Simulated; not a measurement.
**LiSn: pressure against volume**

LiSn, P2/m, a = 5.162 Å, b = 3.253 Å, c = 7.734 Å, β = 105.6°. The structure is a COD entry; whether it is the stable form wasn't checked. The program: PBE, PAW, 420 eV, Γ-centred 8×12×6 mesh on 6 atoms, Gaussian smearing 0.10 eV; no spin polarisation. Shape and atoms are relaxed at each volume; pressure is positive in compression.

```
V (Å³/atom) P (GPa)
     18.348     5.72
     18.974     3.94
     19.599        ?
     20.225     1.13
     20.851    -0.02
     21.476    -0.98
     22.102    -1.80
     22.936    -2.72
```

Question: Take V0 = 20.851 Å³/atom, count pressures from its P0 = -0.02 GPa, fit the third-order Birch–Murnaghan form to the other rows, and predict the missing pressure.

Answer: With the Eulerian strain f = ½[(V0/V)^(2/3) − 1] and y = (P − P0)/[3f(1 + 2f)^(5/2)], the form is the line y = B0 + 1.5 B0 (B0′ − 4) f. Rows (f, y): 0.04450, 34.7; 0.03245, 34.8; 0.01026, 35.5; -0.00975, 34.5; -0.01905, 34.3; -0.03078, 34.3. Means f = 0.004605, y = 34.683; Σ(Δf)² = 0.004417, ΣΔfΔy = 0.03380; the slope is their ratio. y = 34.65 + 7.652 f GPa, so B0 = 34.6 GPa and B0′ = 4 + 2 × (7.652)/(3 × 34.65) = 4.15. At V = 19.599, f = 0.02107, y = 34.81 and P = 2.42 GPa. The run gave 2.41 GPa, so the fit is 0.01 GPa too high, within the rms miss on the fitted rows (0.02 GPa).

Cost: 8 runs of about 27 core-minutes in all, on Arm Neoverse V1 (shared hosts).